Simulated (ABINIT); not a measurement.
CuO (Tenorite):

```
CELL_PARAMETERS angstrom
2.34465 -1.71340 0.00000
2.34465 1.71340 0.00000
-0.86055 0.00000 5.05944
ATOMIC_POSITIONS crystal
Cu 0.49680 0.00320 0.50000
Cu 0.00320 0.49680 0.00000
O 0.40560 0.57140 0.75370
O 0.57140 0.40560 0.25370
```

Base run:

| Item | Value |
| --- | --- |
| Program | ABINIT 10.8.3 (patched build) |
| Functional | PBEsol |
| Potentials or basis | PseudoDojo NC SR PBEsol v0.4.1 standard |
| Cutoff | 1252 eV |
| k mesh | 8 × 8 × 4 |
| Occupations | fermi-dirac, width 0.05 eV |
| Spin | no spin polarisation |

Its results: band gap on the k mesh none (metal or under the smearing width); pressure -2.9 GPa; largest force 0.771 eV/Å.

**Question.** After a change of settings the same cell gave: band gap on the k mesh none (metal or under the smearing width); pressure -4.0 GPa; largest force 0.771 eV/Å. Which change was it?
A. functional from PBEsol to LDA; potentials or basis from PseudoDojo NC SR PBEsol v0.4.1 standard to PseudoDojo NC SR LDA v0.4.1 standard
B. cutoff from 1252 eV to 1143 eV
C. functional from PBEsol to LDA; potentials or basis from PseudoDojo NC SR PBEsol v0.4.1 standard to JTH PAW LDA v2.0; cutoff from 1252 eV to 707 eV

**Answer.** B.

Caveats: the run has no spin polarisation; semilocal functionals often make such compounds metallic where correlation or magnetic order opens a gap, which also shifts bond lengths.

Not every run made on this cell is shown here.

Wall-clock times with 4 atoms in the input: PBEsol single point (2 runs), 68 to 92 s each on 4 MPI ranks; LDA single point (2 runs), 1.7 to 6.6 min each on one thread. They ran on various AMD EPYC, Arm Neoverse and Intel Xeon processors. Launch command of the longest: `abinit run.abi > log 2>&1`. Each time covers all that its run computed. The hosts were shared with other jobs, which can slow a run.
